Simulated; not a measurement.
The system is YbS.

```
Yb S
1.0
     0.00000    2.83850    2.83850
     2.83850    0.00000    2.83850
     2.83850    2.83850    0.00000
Yb S
1 1
Direct
  0.50000 0.50000 0.50000
  0.00000 0.00000 0.00000
```

Base run:

| Item | Value |
| --- | --- |
| Program | unnamed code |
| Functional | r2SCAN |
| Potentials or basis | built-in PAW |
| Cutoff | 500 eV (not typed: the program's choice for these potentials) |
| k mesh | 8 × 8 × 8 |
| Occupations | fermi-dirac, width 0.05 eV |
| Spin | collinear spin, ferromagnetic start |
| Starting moments | [1.0, 0.0] μB |

Its results: band gap on the k mesh none (metal or under the smearing width); pressure -3.7 GPa; net moment 0.00 μB per cell.

Task: The run is repeated on the same cell with these changes: functional from r2SCAN to LDA; cutoff from 500 eV (not typed: the program's choice for these potentials) to 420 eV (not typed: the program's choice for these potentials). What comes out?

Result: Band gap on the k mesh none (metal or under the smearing width); pressure -8.7 GPa; net moment 0.00 μB per cell.

Caveats: spin-orbit coupling is left out, which moves the levels of the heavy elements; without U or exact exchange the f levels are misplaced, which can close gaps and shift moments and volumes; the PAW data sets come from PBE, with cores solved anew for the run's functional, which leaves a small shift of forces and pressure; the starting moments weren't kept; the magnetic or orbital state may not be the lowest (some runs).

Wall times with 2 atoms in the input: LDA band structure, 3.5 s; r2SCAN band structure, 5.5 s. They ran on 2 threads of Intel Xeon 6975P-C (Granite Rapids). Launch command: `dft run input.yaml --threads 2 --pin off --max-ram 5632MiB --backend cpu --events-out ev --progress --plain --runs-dir out`. Each time covers all that its run computed. The hosts were shared with other jobs. The program was a development build.
